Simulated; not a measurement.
Level of theory: DFT, PBE, PAW with the program's default frozen-core files, scalar-relativistic.

Each compound is held at the geometry listed; prototypes and MP cells needn't be known phases (conventional cell, sites, settings):

PbIF: P4/nmm, a = 4.24 Å, b = 4.24 Å, c = 8.80 Å, α = 90.00°, β = 90.00°, γ = 90.00°; Pb 2c (0.500 0.000 0.164), I 2c (0.500 0.000 0.663), F 2a (0.000 0.000 0.000); COD 2200401, measured; 5×5×3 k mesh, smearing 0.02 eV, no spin
PbBrF: P4/nmm, a = 4.18 Å, b = 4.18 Å, c = 7.59 Å, α = 90.00°, β = 90.00°, γ = 90.00°; Pb 2c (0.000 0.500 0.195), Br 2c (0.000 0.500 0.650), F 2a (0.500 0.500 0.000); COD 1010469, reported, may be off; 6×6×4 k mesh, smearing 0.02 eV, no spin
LaOF: P4/nmm, a = 4.08 Å, b = 4.08 Å, c = 5.83 Å, α = 90.00°, β = 90.00°, γ = 90.00°; La 2c (0.500 0.000 0.785), O 2a (0.000 0.000 0.000), F 2b (0.000 0.000 0.500); COD 7037053, reported; 6×6×4 k mesh, smearing 0.02 eV, no spin
GdSF: P4/nmm, a = 3.83 Å, b = 3.83 Å, c = 6.85 Å, α = 90.00°, β = 90.00°, γ = 90.00°; Gd 2c (0.500 0.000 0.230), S 2c (0.500 0.000 0.645), F 2a (0.000 0.000 0.000); COD 1525880, reported; 7×7×4 k mesh, smearing 0.05 eV, cell moment 14.0 μB from parallel starts
PbClF: P4/nmm, a = 4.11 Å, b = 4.11 Å, c = 7.23 Å, α = 90.00°, β = 90.00°, γ = 90.00°; Pb 2c (0.500 0.000 0.206), Cl 2c (0.500 0.000 0.648), F 2a (0.000 0.000 0.000); COD 1536802, reported; 5×5×3 k mesh, smearing 0.01 eV, no spin

Where the f shell is localised, expect the real compound to differ from this run without U.

Semilocal functionals give too small gaps and can close them; gaps under 0.4 eV may also close off the mesh.

Spin–orbit coupling is left out, though it moves levels of the heavy atoms by tenths of an eV or more.

The table gives the Bader charge on F.

| compound | charge | gap |
| --- | --- | --- |
| PbIF (P4/nmm) | -0.78 e | 1.77 eV |
| PbBrF (P4/nmm) | -0.78 e | 2.60 eV |
| LaOF (P4/nmm) | -0.83 e | 4.60 eV |
| GdSF (P4/nmm) | -0.81 e | 1.09 eV |
| PbClF (P4/nmm) | -0.77 e | 3.47 eV |

Time and hardware: 5 timed runs behind this (inputs of 6 atoms) took 18 to 42 s of wall time each (median 23 s), on 2 threads (processor not recorded). The program was a development build.
